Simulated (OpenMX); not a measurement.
Runs of OpenMX 3.8.5 on SiC (Moissanite 3C). Symmetry: F-43m, No. 216, cubic system. The conventional cell has a = 4.358 Å, b = 4.358 Å, c = 4.358 Å, α = 90.00°, β = 90.00°, γ = 90.00°. Around Si (site symmetry -43m) lie 4 C at 1.89 Å. C (site symmetry -43m) is surrounded by 4 Si at 1.89 Å. 

| task | potentials or basis | grid points, held for all volumes | max SCF cycles | gap on the mesh (eV) | pressure (GPa) | V0 of scaled cells (Å³/atom) | B0 (GPa) |
| --- | --- | --- | --- | --- | --- | --- | --- |
| equation of state | OpenMX 2013 PBE set, Si7.0-s2p2d1, C6.0-s2p2d1, fixed grid of 27 × 27 × 27 points | 27 × 27 × 27 | - | - | - | 10.57 | 212 |
| single point | OpenMX 2013 PBE set, Si7.0-s2p2d1, C6.0-s2p2d1, grid cutoff 260 Ry | - | 100 | 1.46 | 4.7 | - | - |
| equation of state | OpenMX 2013 PBE set, Si7.0-s2p2d1, C6.0-s2p2d1, fixed grid of 24 × 24 × 24 points | 24 × 24 × 24 | - | - | - | 10.57 | 213 |
| single point | OpenMX 2013 PBE set, Si7.0-s2p2d1, C6.0-s2p2d1, grid cutoff 300 Ry | - | 100 | (a) | 4.7 | - | - |

Alike in all rows: level PBE; no spin polarisation; cell as given; k mesh 11 × 11 × 11; smearing fermi-dirac 0.05 eV.

Fill in the values left out.

(a) 1.47.

Caveats: the basis of atomic orbitals isn't converged, which shifts pressures, moduli and gaps; volumes in these bases differ from converged ones by about 1 %, for some elements by several (some runs); an odd mesh through Γ misses points on the zone boundary, where band edges often lie (some runs).

Not every run made on this cell is shown here.

Of two of the runs behind this (PBE single point; inputs of 2 atoms), the shorter took 53 s of wall time and the longer 66 s, on one thread of Arm Neoverse V1 or Arm Neoverse V2. Launch command: `openmx SiC.dat -nt 1 > SiC.std`. The hosts were shared with other jobs, which can slow a run.
